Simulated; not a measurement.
## YZn under strains and displacements

Level of theory: DFT PBE, scalar-relativistic, plane waves, PAW.

Settings: cutoff 420 eV, Γ-centred mesh 10×10×10 on the computed 2-atom cell, Gaussian smearing of 0.10 eV; no spin polarisation.

Reference cell:

```
CELL_PARAMETERS angstrom
0.00000 2.96299 2.96299
2.96299 0.00000 2.96299
2.96299 2.96299 0.00000
ATOMIC_POSITIONS crystal
Y 0.00000 0.00000 0.00000
Zn 0.50000 0.50000 0.50000
```

Each variant moves atoms of this cell by the vectors given, if any (Å), and then applies a symmetric strain (tensor components, Cartesian axes). The reference cell isn't relaxed at this level. Energies are per atom at zero smearing, counted from the lowest variant. Pressure is positive in compression.

1. no strain; moves: Zn2 (0.000, 0.375, 0.000)
2. strain (xx yy zz yz xz xy, %) 3.05 3.05 4.55 -0.45 0.45 0.83; moves: Y1 (0.106, 0.106, 0.000); Zn2 (-0.106, -0.106, 0.000)
3. strain (xx yy zz yz xz xy, %) 3.64 6.62 3.61 0.76 -1.17 -0.31; moves: Y1 (-0.115, -0.093, -0.021); Zn2 (0.115, 0.093, 0.021)
4. no strain; moves: Y1 (-0.356, -0.092, 0.075)
5. no strain; moves: Y1 (0.086, 0.017, -0.021)

```tsv
result	ΔE (meV/atom)	P (GPa)	largest force (eV/Å)
A	0.0	-0.09	0.28
B	100.1	-3.57	0.78
C	116.1	1.56	1.47
D	122.0	1.61	1.58
E	118.6	-4.61	0.65
```

Which variant gave which result?

A is 5, B is 2, C is 4, D is 1, E is 3.

Time and hardware: 5 timed runs behind this (PBE single point; inputs of 2 atoms) needed 4.7 to 25 s of wall time each (median 21 s), on one thread (processor not recorded). The program was a development build.
